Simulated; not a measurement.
# WS2 (R3m): relaxation of cell and atoms with PBEsol

Aim: the relaxation of cell and atoms of WS2 with PBEsol.

Everything below comes from runs of the program. Logs are shortened: lines on timing, memory, paths and dates and some standing lists are left out, and cuts for length are marked.

### 1 The structure

It takes space group R3m (No. 160, trigonal). The conventional cell has a = 3.158 Å, b = 3.158 Å, c = 18.490 Å, α = 90.00°, β = 90.00°, γ = 120.00°. Around W (site symmetry 3m) lie 6 S at 2.39 to 2.42 Å. S (site symmetry 3m) is surrounded by 3 W at 2.42 Å. S (site symmetry 3m) is surrounded by 3 W at 2.39 Å.

Measurements of this composition are mostly on another form, of space group No. 194.

### 2 Relaxation of cell and atoms, PBEsol, target pressure 30 GPa, at which the enthalpy is minimised

input.yaml

```yaml
crystal:
  lattice:
    - [1.579, 0.9116360751, 6.1633333333]
    - [-1.579, 0.9116360751, 6.1633333333]
    - [0.0, -1.8232721501, 6.1633333333]
  atoms:
    - { symbol: W, position: [0.0, 0.0, 0.0] }
    - { symbol: S, position: [0.581, 0.581, 0.581] }
    - { symbol: S, position: [0.7503, 0.7503, 0.7503] }
hamiltonian:
  xc: pbesol
  pseudopotentials: { kind: paw }
kpoints:
  mp_grid: { grid: [10, 10, 10] }
scf:
  occupations: { method: fermi_dirac, width: 0.05 }
output:
  forces: true
  stress: true
  eigenvalues: true
relax:
  f_tol: 0.01
  max_steps: 40
  cell: { stress_tol: 0.05, p_target: 30.0 }
```

Potentials or basis: built-in PAW.

On the command line:

```sh
$ dft run input.yaml --threads 2 --pin off --max-ram 5632MiB --backend cpu --events-out ev --progress --plain --runs-dir out
```

Standard output:

```text
Warning: RAYON_NUM_THREADS=2 ignored (pool sized by the plan → 2); use --threads N
basis.fft_grid_basis auto: the FFT boxes are laid along the combinations [[1, 0, -1], [0, 1, -1], [0, 0, 1]] of the cell's own vectors, 3.158, 3.158 and 6.427 Å long. The dense box has 24×24×45 points. Along the cell's own vectors, as sized, it would have 45×45×45, 3.52 times as many. Of the 6 symmetry operations that the crystal satisfies within crystal.symmetry.tolerance (time reversal apart; of a slab, those that keep its plane) the dense box along the cell's own vectors carries 6, and the one as laid loses 4 of those. basis.fft_grid_basis: typed keeps the cell's own vectors: state it where this run's energies or levels are differenced outside the engine with another run's, or held beside a run that keeps those vectors.
Engine: dft, x86_64-unknown-linux-gnu
Pseudopotentials: kind: paw
Pseudopotential: W, paw, valence charge 14, recommended cutoff 420 eV (normal), W.paw
Pseudopotential: S, paw, valence charge 6, recommended cutoff 420 eV (normal), S.paw
Functional definition: PBEsol
  exchange = pbesol_x
  correlation = pbesol_c
Crystal: 3 atoms, lattice volume = 53.232 Å³
Basis set: ecut = 420 eV, 1011 PW (Γ), FFT grids on a1−a3, a2−a3, a3, exchange–correlation on 48×48×90 points (8 copies of the dense FFT grid, shifted against one another)
Bands: 17, of which v1, the nominal top of the filled ones, is band 13 counted from 1 (12 counted from 0)
Symmetry: 6 space group operations
Space group: R3m (ITA 160), of the structure as read, at distance tolerance 3.8e-5 Å
k-points: 116 of 1000 (time reversal used)
Non-local potential: W, projectors of the file, l = 0: 3, l = 1: 2, l = 2: 2, l = 3: 1
Non-local potential: S, projectors of the file, l = 0: 2, l = 1: 2, l = 2: 2
PAW form: soft (Blöchl's): semilocal exchange-correlation on the pseudo side does not see the compensation charge
PAW frozen core: W, regenerated for the run's functional, and the local potential with it (the file was generated under x = pbe(κ = 0.804, μ = 0.2195149727645171), c = pbe(β = 0.06672455060314922))
PAW frozen core: S, regenerated for the run's functional, and the local potential with it (the file was generated under x = pbe(κ = 0.804, μ = 0.2195149727645171), c = pbe(β = 0.06672455060314922))
PAW one-centre angular grid: W, 590 points (default); XC on 64 Gauss nodes
PAW one-centre angular grid: S, 110 points (default); XC on 64 Gauss nodes
Initial density: superposition of atomic densities (neutral atoms: chi_scale 0, normalization atom), corrected by the library's trained network
Initial wavefunctions: pseudopotential atomic-orbital guess
Functional: x = pbesol(κ = 0.804, μ = 0.12345679012345678), c = pbesol(β = 0.046)
SCF iter   1: F=—  HF=-12029.071891 eV  |F-HF|=—  |Δ(HF+E_count)|=         —  Δρ=8.31e-3  dr2=5.81e-2  ethr=1.77e-3  ⟨swp⟩=5.9  Hψ=11380  notcnv=0
preconditioner: auto → none  [insulator: Δε(μ)=1.007 eV  Ē_g=8.788 eV  σ=0.050 eV  W_gap=1.00  n_scr=16 (ndim 8)  ℏωp=21.6 eV  f_vac=0.015  D(μ)=0.00/eV (n_scr^D=0)  ε∞_Penn≈7.0]
SCF iter   2: F=—  HF=-12029.090585 eV  |F-HF|=—  |Δ(HF+E_count)|=   1.87e-2  Δρ=9.33e-3  dr2=1.61e-1  ethr=2.24e-4  ⟨swp⟩=3.4  Hψ=4645  notcnv=0  recentre
SCF iter   3: F=—  HF=-12029.064945 eV  |F-HF|=—  |Δ(HF+E_count)|=   2.56e-2  Δρ=3.61e-3  dr2=5.88e-3  ethr=2.24e-4  ⟨swp⟩=3.0  Hψ=3473  notcnv=0
SCF iter   4: F=—  HF=-12029.065949 eV  |F-HF|=—  |Δ(HF+E_count)|=   1.00e-3  Δρ=1.03e-3  dr2=1.91e-4  ethr=2.26e-5  ⟨swp⟩=2.1  Hψ=3100  notcnv=0
SCF iter   5: F=—  HF=-12029.066194 eV  |F-HF|=—  |Δ(HF+E_count)|=   2.45e-4  Δρ=2.57e-4  dr2=4.29e-5  ethr=7.36e-7  ⟨swp⟩=2.0  Hψ=2835  notcnv=0
SCF iter   6: F=—  HF=-12029.066187 eV  |F-HF|=—  |Δ(HF+E_count)|=   6.16e-6  Δρ=1.20e-4  dr2=1.20e-5  ethr=1.65e-7  ⟨swp⟩=2.0  Hψ=2864  notcnv=0
SCF iter   7: F=—  HF=-12029.066188 eV  |F-HF|=—  |Δ(HF+E_count)|=   3.57e-7  Δρ=4.47e-5  dr2=1.38e-6  ethr=4.61e-8  ⟨swp⟩=2.0  Hψ=2524  notcnv=0
SCF iter   8: F=-12029.066188 eV  HF=-12029.066188 eV  |F-HF|=6.20e-10  |Δ(HF+E_count)|=   2.82e-7  Δρ=8.31e-6  dr2=3.30e-8  ethr=3.85e-10  ⟨swp⟩=4.1  Hψ=9020  notcnv=0
SCF 1 converged in 8 iterations: F = -12029.066188 eV  dr2 = 3.30e-8
relax step   1: F+E_penalty+E_count = -12029.06618811 eV  Δ(F+E_penalty+E_count) = +0.000e0 eV  max|allowed force component| = 5.995e-1 eV/Å  Δτ_max = 0.0000 Å  P = -0.627 GPa  Ω = 53.232 Å³  (8 SCF iters, dr2 threshold 1.00e-7 eV, accepted)
Crystal: 3 atoms, lattice volume = 45.981 Å³
Basis set: ecut = 420 eV, 883 PW (Γ), FFT grids on a1−a3, a2−a3, a3, exchange–correlation on 48×48×90 points (8 copies of the dense FFT grid, shifted against one another)
Initial density: handed on by an earlier stage of this run
Initial wavefunctions: those handed on with the density
iter 1 solved again at ethr=1.15e-3 eV; its pass at ethr=3.10e-3 eV (dr2=2.98e-1 eV) is discarded
SCF iter   1: F=—  HF=-12028.802261 eV  |F-HF|=—  |Δ(HF+E_count)|=         —  Δρ=1.24e-2  dr2=3.02e-1  ethr=1.15e-3  ⟨swp⟩=1.0  Hψ=12750  notcnv=0
preconditioner: auto → none  [insulator: Δε(μ)=0.680 eV  Ē_g=9.465 eV  σ=0.050 eV  W_gap=1.00  n_scr=10 (ndim 8)  ℏωp=23.2 eV  f_vac=0.000  D(μ)=0.00/eV (n_scr^D=0)  ε∞_Penn≈7.0]
SCF iter   2: F=—  HF=-12028.749516 eV  |F-HF|=—  |Δ(HF+E_count)|=   5.27e-2  Δρ=4.69e-3  dr2=1.25e-2  ethr=1.15e-3  ⟨swp⟩=2.8  Hψ=3407  notcnv=0
[... 45 lines left out ...]
SCF iter   2: F=—  HF=-12028.286728 eV  |F-HF|=—  |Δ(HF+E_count)|=   4.41e-6  Δρ=1.39e-4  dr2=7.11e-6  ethr=7.67e-8  ⟨swp⟩=1.0  Hψ=1972  notcnv=0
SCF iter   3: F=-12028.286726 eV  HF=-12028.286726 eV  |F-HF|=1.11e-7  |Δ(HF+E_count)|=   2.12e-6  Δρ=1.76e-5  dr2=2.02e-7  ethr=1.15e-9  ⟨swp⟩=4.9  Hψ=10222  notcnv=0
SCF 6 converged in 3 iterations: F = -12028.286726 eV  dr2 = 2.02e-7
relax step   6: F+E_penalty+E_count = -12028.28672588 eV  Δ(F+E_penalty+E_count) = +4.525e-3 eV  max|allowed force component| = 5.310e-3 eV/Å  Δτ_max = 0.0019 Å  P = +30.004 GPa  Ω = 41.203 Å³  energy of the carried Pulay correction = +2.167e-3 eV  (3 SCF iters, dr2 threshold 3.00e-7 eV, accepted)
Basis set: ecut = 420 eV, 791 PW (Γ), FFT grids on a1−a3, a2−a3, a3, exchange–correlation on 48×48×80 points (8 copies of the dense FFT grid, shifted against one another)
Initial wavefunctions: pseudopotential atomic-orbital guess (no wavefunctions were taken with the density)
iter 1 solved again at ethr=1.88e-7 eV; its pass at ethr=3.10e-3 eV (dr2=4.88e-5 eV) is discarded
SCF iter   1: F=—  HF=-12028.285254 eV  |F-HF|=—  |Δ(HF+E_count)|=         —  Δρ=3.09e-4  dr2=5.21e-6  ethr=1.88e-7  ⟨swp⟩=3.0  Hψ=16085  notcnv=0
SCF iter   2: F=—  HF=-12028.285257 eV  |F-HF|=—  |Δ(HF+E_count)|=   2.53e-6  Δρ=1.64e-4  dr2=1.46e-6  ethr=2.01e-8  ⟨swp⟩=1.0  Hψ=1987  notcnv=0
SCF iter   3: F=—  HF=-12028.285258 eV  |F-HF|=—  |Δ(HF+E_count)|=   1.26e-6  Δρ=6.05e-6  dr2=8.73e-9  ethr=5.62e-9  ⟨swp⟩=2.0  Hψ=2491  notcnv=0
SCF iter   4: F=—  HF=-12028.285258 eV  |F-HF|=—  |Δ(HF+E_count)|=   2.33e-9  Δρ=1.67e-6  dr2=2.10e-9  ethr=3.36e-11  ⟨swp⟩=2.0  Hψ=2973  notcnv=0
SCF iter   5: F=—  HF=-12028.285258 eV  |F-HF|=—  |Δ(HF+E_count)|=  2.80e-10  Δρ=5.22e-7  dr2=1.93e-10  ethr=8.08e-12  ⟨swp⟩=2.5  Hψ=2712  notcnv=0
SCF iter   6: F=-12028.285258 eV  HF=-12028.285258 eV  |F-HF|=0.00e0  |Δ(HF+E_count)|=  7.28e-12  Δρ=1.24e-7  dr2=1.03e-11  ethr=1.00e-12  ⟨swp⟩=6.7  Hψ=9526  notcnv=0
SCF 7 converged in 6 iterations: F = -12028.285258 eV  dr2 = 1.03e-11
relax step   7: F+E_penalty+E_count = -12028.28525821 eV  Δ(F+E_penalty+E_count) = +1.468e-3 eV  max|allowed force component| = 5.802e-3 eV/Å  Δτ_max = 0.0000 Å  P = +29.989 GPa  Ω = 41.203 Å³  stress off target by 3.02e-2 GPa  SCF on the basis re-selected at this cell (its energy is not comparable with the rows above)  (6 SCF iters)
basis re-selected at this cell: Δ(F+E_penalty+E_count) = +1.468e-3 eV, ΔP = -0.015 GPa vs the last step (what re-selecting the basis moved, of the pressure what is left beyond the Pulay correction that the steps carried, after the strain that the cell walked since its last selection, with what the two solves' SCF thresholds leave and, on support functions, any second-order correction that the steps lacked; it is no measure of the basis error at this ecutwfc). The dense FFT grid was sized anew with the basis: this SCF ran on 24×24×40 points, the steps before it on 24×24×45, so part of this shift can come from that change (see relax.cell in the input reference). This SCF's stress stands 3.02e-2 GPa from its target on what of the cell is left free (relax.cell.stress_tol is 5.00e-2 GPa) and its largest allowed force component is 5.80e-3 eV/Å (relax.f_tol is 1.00e-2 eV/Å): within both
SCF converged after 6 iterations
Free energy (F): -12028.285258 eV
Harris-Foulkes:  -12028.285258 eV  (|F-HF|=0.00e0)
Internal energy: -12028.284391 eV  (E = F + TS)
E sigma→0 (E₀):  -12028.284824 eV
Entropy (-TS):   -0.000868 eV (-0.289 meV/atom)
Fermi energy:    17.225631 eV
--- Per-component energies (eV) ---
  E_band       = -69.427665
  E_kinetic    = 680.783980
  E_local      = -1173.689195  (includes V_loc(G=0)·N_el)
  E_nonlocal   = 61.345446
  E_hartree    = 461.348894
  E_xc         = -464.310936
  E_vxc        = -422.353254  (∫ρ·V_xc dr)
  E_paw        = -9605.283653  (= ΣΔE_a)
  E_vpaw       = -138.212368  (= ΣTr[D̂ρ^β])
  E_aug_tail   = -0.000057  (compensation charges beyond the density's cutoff)
  E_ewald      = -1988.824561
  E_core_change = 0.345691  (= ΣΔE_core)
  E_smearing   = -0.000868  (= −TS)
  E_closure    = 0.000000  (closes the sum)
  Σ components = -12028.285258   (vs F -12028.285258, Δ=0.00e0)
--- Forces (eV/Å), atoms counted from 1 ---
  atom   1  W      0.00000000    -0.00000000    -0.00117309
  atom   2  S     -0.00000000    -0.00000000    -0.00462805
  atom   3  S      0.00000000     0.00000000     0.00580312
  max |Σ_I F_I| component: 1.98e-6 eV/Å
--- Stress (GPa, compression-positive) ---
       29.969790       0.000000       0.000000
        0.000000      29.969790       0.000000
        0.000000       0.000000      30.026004
  P = ⅓ Tr σ = 29.9885 GPa (299.885 kbar)
--- Band table (eV; the first three rows and the last of 116) ---
  k-point 0: bands = ["-57.7296", "-22.2244", "-21.8066", "-21.8066", "-0.7348", "2.8488", "7.0280", "13.0274", "13.0274", "14.2823", "14.2823", "14.5145", "16.7359", "18.6724", "18.6724", "19.6438", "19.6438"]
  k-point 1: bands = ["-57.7256", "-22.2123", "-21.8708", "-21.8211", "-0.5213", "2.8719", "7.3019", "12.5236", "13.2461", "13.7005", "13.9283", "14.5869", "16.3001", "18.7827", "18.9348", "19.2047", "19.5742"]
  k-point 2: bands = ["-57.7154", "-22.1805", "-22.0358", "-21.8587", "0.0853", "2.9480", "7.9829", "11.4167", "12.5303", "13.1781", "13.8664", "14.5998", "15.2765", "18.0600", "19.0649", "19.7307", "19.7851"]
  k-point 115: bands = ["-57.7296", "-22.2255", "-21.8066", "-21.8066", "0.5530", "0.6104", "10.0493", "11.2648", "12.9148", "12.9148", "14.5304", "14.5304", "17.3792", "18.6226", "18.6226", "19.4107", "19.4107"]
--- Relaxed structure (6 steps of the walk, 6 accepted, 1 SCFs on fresh bases) ---
  F+E_penalty+E_count = -12028.28525821 eV   max|allowed force component| = 5.802e-3 eV/Å   (the final SCF, on the basis selected at the relaxed cell)
  cell:  # Å, volume = 41.2027 Å³
    - [1.4967615731920976, 0.864155697209503, 5.3092089675564385]
    - [-1.4967615731920976, 0.864155697209503, 5.3092089675564385]
    - [1.1079519507513295e-33, -1.7283113943759347, 5.309208967563449]
  atoms:
    - { symbol: W, position: [-0.00043220006022202977, -0.00043220006022202977, -0.0004322000602220298] }
    - { symbol: S, position: [0.5669597254781621, 0.5669597254781621, 0.5669597254781621] }
    - { symbol: S, position: [0.7647724745820595, 0.7647724745820595, 0.7647724745820595] }
```

It took 28 s on 2 threads of AMD EPYC 7R13 (Zen 3), shared host; peak memory 0.48 GiB.

Results:

* Free energy: -12028.2853 eV
* Relaxed volume: 13.73 Å³/atom
* Relaxed cell: a = 5.583 Å, b = 5.583 Å, c = 5.583 Å, α = 31.10°, β = 31.10°, γ = 31.10°
* Space group after relaxing (to 0.05 Å): R3m (No. 160)
* Energy change on relaxing (the enthalpy is what falls): +260.3 meV/atom
* Ionic steps: 7
* Pressure after relaxing: 30.0 GPa
* Largest force after relaxing: 0.006 eV/Å
* Band gap on the k mesh: none (metal or under the smearing width)

Forces in eV/Å, atoms in the order of the input:
```
W    0.000  0.000 -0.001
S    0.000  0.000 -0.005
S    0.000  0.000  0.006
```

Step by step:
```
step  energy change (eV)  largest force (eV/Å)  volume (Å³)
   1              0.0000                0.5995        53.23
   2              0.3205                0.9518        45.98
   3              0.5997                0.7196        42.72
   4              0.8658                0.1580        40.76
   5              0.7749                0.0316        41.23
   6              0.7795                0.0054        41.20
   7              0.7809                0.0058        41.20
```

Final structure:
```yaml
crystal:
  lattice:
    - [1.49676, 0.86416, 5.30921]
    - [-1.49676, 0.86416, 5.30921]
    - [0.00000, -1.72831, 5.30921]
  atoms:
    - { symbol: W, position: [0.99957, 0.99957, 0.99957] }
    - { symbol: S, position: [0.56696, 0.56696, 0.56696] }
    - { symbol: S, position: [0.76477, 0.76477, 0.76477] }
```

Levels at points of the mesh, in eV from the Fermi level:
```tsv
k point	band 10	band 11	band 12	band 13	band 14	band 15	band 16	band 17
(0.00, 0.00, 0.00)	-2.94	-2.94	-2.71	-0.49	1.45	1.45	2.42	2.42
(0.00, 0.00, -0.50)	-5.33	-3.24	-2.73	-1.88	1.99	2.47	2.51	3.59
(0.00, -0.50, -0.50)	-4.79	-4.57	-3.17	-2.38	2.14	2.28	3.24	4.82
(-0.50, -0.50, -0.50)	-4.31	-2.70	-2.70	0.15	1.40	1.40	2.19	2.19
```

Caveat: the volume moved by over 15 %; the plane-wave basis is chosen anew once the cell has moved, so the energies of steps on either side of that aren't comparable; the PAW data sets come from PBE, with cores solved anew for the run's functional, which leaves a small shift of forces and pressure.
